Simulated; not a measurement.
## Two states of Cs2KCrF6

```yaml
crystal:
  lattice:
    - [0.00000, 4.50702, 4.50702]
    - [4.50702, 0.00000, 4.50702]
    - [4.50702, 4.50702, 0.00000]
  atoms:
    - { symbol: K, position: [0.50000, 0.50000, 0.50000] }
    - { symbol: Cr, position: [0.00000, 0.00000, 0.00000] }
    - { symbol: F, position: [0.78500, 0.21500, 0.21500] }
    - { symbol: F, position: [0.21500, 0.78500, 0.21500] }
    - { symbol: F, position: [0.21500, 0.78500, 0.78500] }
    - { symbol: F, position: [0.78500, 0.21500, 0.78500] }
    - { symbol: F, position: [0.21500, 0.21500, 0.78500] }
    - { symbol: F, position: [0.78500, 0.78500, 0.21500] }
    - { symbol: Cs, position: [0.25000, 0.25000, 0.25000] }
    - { symbol: Cs, position: [0.75000, 0.75000, 0.75000] }
```

Single point with PBE, with U_eff = 1.03 eV on Cr d (atomic projectors). Cutoff 420 eV, PAW datasets, 5×5×5 Γ-centred k mesh, tetrahedron filling.

State A: Cr2 up (collinear spin). State B: no moments (no spin polarisation).

**Question.** Which state is lower, and how do they differ?

**Answer.** State A is lower by 274.6 meV an atom at zero smearing.

```json
{"state": "A", "free energy (meV/atom)": "0.0", "largest moment in a small sphere (μB)": "2.40", "net moment (μB/cell)": "3.00", "gap on mesh (eV)": "2.87", "pressure (GPa)": "1.8", "largest force (eV/Å)": "0.00"}
{"state": "B", "free energy (meV/atom)": "274.6", "largest moment in a small sphere (μB)": "0.00", "net moment (μB/cell)": "0.00", "gap on mesh (eV)": "metal", "pressure (GPa)": "1.1", "largest force (eV/Å)": "0.17"}
```

Origin: a database entry at a rescaled volume. Caveats: empty levels are not fully converged; forces and stress under tetrahedra may miss the slope of the energy; odd electron count without spin polarisation, so a magnetic state may lie lower; the Fermi level lies in a narrow band between gaps, which spin or distortion may split.

Of two timed runs behind this (inputs of 10 atoms), the shorter needed 28 s of wall time and the longer 44 s, on 2 threads (processor not recorded). The program was a development build.
